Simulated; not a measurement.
# Al₂O₃: Ga on an Al site

Level of theory: DFT PBEsol, scalar-relativistic, plane waves, PAW. (420 eV cutoff, 2×2×2 k-mesh, shifted by half a step, Gaussian smearing of 0.01 eV, collinear spin in charge +1, -1 alone)

Host crystal, relaxed:

```yaml
crystal:
  lattice:
    - [2.38693, 1.37810, 4.33829]
    - [-2.38693, 1.37810, 4.33829]
    - [0.00000, -2.75619, 4.33829]
  atoms:
    - { symbol: Al, position: [0.14792, 0.14792, 0.14792] }
    - { symbol: Al, position: [0.35208, 0.35208, 0.35208] }
    - { symbol: Al, position: [0.64792, 0.64792, 0.64792] }
    - { symbol: Al, position: [0.85208, 0.85208, 0.85208] }
    - { symbol: O, position: [0.94414, 0.55586, 0.25000] }
    - { symbol: O, position: [0.44414, 0.75000, 0.05586] }
    - { symbol: O, position: [0.55586, 0.25000, 0.94414] }
    - { symbol: O, position: [0.25000, 0.94414, 0.55586] }
    - { symbol: O, position: [0.75000, 0.05586, 0.44414] }
    - { symbol: O, position: [0.05586, 0.44414, 0.75000] }
```

Supercell of 40 atoms, rows in host cell vectors: 1 1 -1; -1 1 1; 1 -1 1. Atoms relax at the host's cell, keeping the symmetry that the supercell leaves at the site. The cell is small, so energies carry finite-size errors of tenths of an eV. The host's Kohn–Sham gap is 6.03 eV. Atoms are taken from and returned to the elements' standard states. Charged cells are corrected for image charges with the computed static dielectric tensor (mean 10.4) and aligned with the host's potential at far atoms (alignment terms reach 0.24 eV; the program doubts the alignment in some charges, where it is up to 0.24 eV). No band-filling term is added, and the Fermi level counts from the host's valence band top.

Defect: Ga on an Al site set at (0.148, 0.148, 0.148) of the host cell. Before relaxation its nearest neighbours are 3 O at 1.86 Å, 3 O at 1.97 Å.

| charge | E_f at the valence band top (eV) | over the neutral state (eV) | moment (μB) | largest move (Å) | atoms near the site |
| --- | --- | --- | --- | --- | --- |
| +1 | 3.31 | 0.25 | 1.00 | 0.07 | 3 O at 1.89 Å, 3 O at 2.06 Å |
| 0 | 3.05 | 0.00 | 0.00 | 0.06 | 3 O at 1.90 Å, 3 O at 2.06 Å |
| -1 | 9.43 | 6.38 | 1.00 | 0.24 | 3 O at 1.99 Å, 3 O at 2.26 Å |

Among the charges computed the stable one is 0 at the valence band top and stays so across the gap. In charge +1 the extra carrier would gain by moving to a band edge of the host, so it isn't bound in the gap.

Run times: 7 of the runs behind this took 0.42 s to 1.7 min of wall time each (median 4.8 s), on 4 threads of Arm Neoverse N1 or Arm Neoverse V2 (where recorded). Of these: PBEsol single point, 3.5 s; PBEsol relaxation (3 runs), 25 s to 1.7 min each. Launch command of the longest: `dft run input.yaml --threads 4 --pin off --max-ram 10240MiB --backend cpu --events-out ev --progress --plain --runs-dir out`. The times give a sense of scale, and aren't a controlled comparison. Some machines were shared, so the times are rough. The program was a development build.
